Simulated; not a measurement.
## Structure relaxation of Cr2B

Level of theory: DFT PBE, scalar-relativistic, plane waves, PAW.

The start is a database structure of Cr2B, space group Fddd (No. 70).

The final relaxation ran on this input, with the default PAW datasets:

```yaml
crystal:
  lattice:
    - [0.0, 3.6710671493, 7.2907095814]
    - [2.1057283317, 0.0, 7.2907095814]
    - [2.1057283317, 3.6710671493, 0.0]
  atoms:
    - { symbol: Cr, position: [0.8330198035, 0.8330198035, 0.6669801965] }
    - { symbol: Cr, position: [0.4169801965, 0.4169801965, 0.5830198035] }
    - { symbol: Cr, position: [0.414931285, 0.085068715, 0.414931285] }
    - { symbol: Cr, position: [0.5830198035, 0.5830198035, 0.4169801965] }
    - { symbol: Cr, position: [0.835068715, 0.164931285, 0.835068715] }
    - { symbol: Cr, position: [0.085068715, 0.414931285, 0.085068715] }
    - { symbol: Cr, position: [0.6669801965, 0.6669801965, 0.8330198035] }
    - { symbol: Cr, position: [0.164931285, 0.835068715, 0.164931285] }
    - { symbol: B, position: [0.8743573659, 0.8743573659, 0.1256426341] }
    - { symbol: B, position: [0.1243573659, 0.1243573659, 0.3756426341] }
    - { symbol: B, position: [0.1256426341, 0.1256426341, 0.8743573659] }
    - { symbol: B, position: [0.3756426341, 0.3756426341, 0.1243573659] }
basis:
  ecutwfc: 420
kpoints:
  mp_grid: { grid: [10, 10, 10] }
hamiltonian:
  xc: pbe
scf:
  occupations: { method: gaussian, width: 0.1 }
output:
  forces: true
  stress: true
  eigenvalues: true
relax:
  adjacent_minimum: "off"
  f_tol: 0.01
  max_steps: 80
  cell: { stress_tol: 0.05 }
```

Launched as:

```bash
dft run input.yaml --threads 4 --pin off --max-ram 10240MiB --backend cpu --events-out ev --progress --plain --runs-dir out
```

It took 89 s on 4 threads of Intel(R) Xeon(R) Platinum 8259CL CPU @ 2.50GHz (Skylake/Cascade Lake), with other jobs on the host, peak memory 1.4 GiB.

End of the output:

```
SCF converged after 7 iterations
Free energy (F): -27650.225386 eV
Harris-Foulkes:  -27650.225386 eV  (|F-HF|=3.64e-12)
Internal energy: -27650.169263 eV  (E = F + TS)
E sigma→0 (E₀):  -27650.197324 eV
Entropy (-TS):   -0.056123 eV (-4.677 meV/atom)
Fermi energy:    18.497459 eV
--- Per-component energies (eV) ---
  E_band       = -1116.285531
  E_kinetic    = 2946.654299
  E_local      = -10092.809460  (includes V_loc(G=0)·N_el)
  E_nonlocal   = 667.135570
  E_hartree    = 4435.506007
  E_xc         = -1256.134271
  E_vxc        = -1591.963049  (∫ρ·V_xc dr)
  E_paw        = -9868.349972  (= ΣΔE_a)
  E_vpaw       = -1916.318180  (= ΣTr[D̂ρ^β])
  E_aug_tail   = 0.003286  (compensation charges beyond the density's cutoff)
  E_ewald      = -14482.174721
  E_smearing   = -0.056123  (= −TS)
  E_closure    =  0.000000  (closes the sum)
  Σ components = -27650.225386   (vs F -27650.225386, Δ=0.00e0)
--- Forces (eV/Å), atoms counted from 1 ---
  atom   1  Cr     0.00000000     0.00000000     0.00710362
  atom   2  Cr     0.00000000     0.00000000    -0.00710362
  atom   3  Cr     0.00000000     0.00726785     0.00000000
  atom   4  Cr     0.00000000     0.00000000     0.00710362
  atom   5  Cr     0.00000000    -0.00726785     0.00000000
  atom   6  Cr     0.00000000    -0.00726785     0.00000000
  atom   7  Cr     0.00000000     0.00000000    -0.00710362
  atom   8  Cr     0.00000000     0.00726785     0.00000000
  atom   9  B      0.00000000     0.00000000     0.00528376
  atom  10  B      0.00000000     0.00000000     0.00528376
  atom  11  B      0.00000000     0.00000000    -0.00528376
  atom  12  B      0.00000000     0.00000000    -0.00528376
  max |Σ_I F_I| component: 6.94e-18 eV/Å
--- Stress (GPa, compression-positive) ---
        0.006399       0.000000       0.000000
        0.000000       0.006460       0.000000
        0.000000       0.000000       0.038881
  P = ⅓ Tr σ = 0.0172 GPa (0.172 kbar)
--- Relaxed structure (2 steps of the walk, 2 accepted, 1 SCFs on fresh bases) ---
  F+E_penalty+E_count = -27650.22538610 eV   max|allowed force component| = 7.268e-3 eV/Å   (the final SCF, on the basis selected at the relaxed cell)
  cell:  # Å, volume = 112.7348 Å³
    - [0.000000, 3.670625, 7.291137]
    - [2.106167, 0.000000, 7.291137]
    - [2.106167, 3.670625, 0.000000]
  atoms:
    - { symbol: Cr, position: [0.833041, 0.833041, 0.666959] }
    - { symbol: Cr, position: [0.416959, 0.416959, 0.583041] }
    - { symbol: Cr, position: [0.415001, 0.084999, 0.415001] }
    - { symbol: Cr, position: [0.583041, 0.583041, 0.416959] }
    - { symbol: Cr, position: [0.834999, 0.165001, 0.834999] }
    - { symbol: Cr, position: [0.084999, 0.415001, 0.084999] }
    - { symbol: Cr, position: [0.666959, 0.666959, 0.833041] }
    - { symbol: Cr, position: [0.165001, 0.834999, 0.165001] }
    - { symbol: B, position: [0.874384, 0.874384, 0.125616] }
    - { symbol: B, position: [0.124384, 0.124384, 0.375616] }
    - { symbol: B, position: [0.125616, 0.125616, 0.874384] }
    - { symbol: B, position: [0.375616, 0.375616, 0.124384] }
```

Total energies depend on the potentials used, so only differences within one code and one set of settings carry meaning.

The result has space group Fddd (No. 70). Cr on Wyckoff site g (4 atoms of the primitive cell) has 4 B at 2.20 Å, 3 Cr at 2.42–2.44 Å and 8 Cr at 2.71–2.74 Å; Cr on Wyckoff site f (4 atoms of the primitive cell) has 4 B at 2.19–2.20 Å, 3 Cr at 2.42–2.45 Å and 8 Cr at 2.71–2.74 Å; B has 2 B at 2.12 Å and 8 Cr at 2.19–2.20 Å.

Against the elements it lies at -0.38 eV/atom. Energies over the elements count from the elements' standard structures at the same level, with no empirical corrections.

For metals, differences of a few meV/atom aren't resolved.

Symmetry constrained the relaxation, so the result can be a saddle point.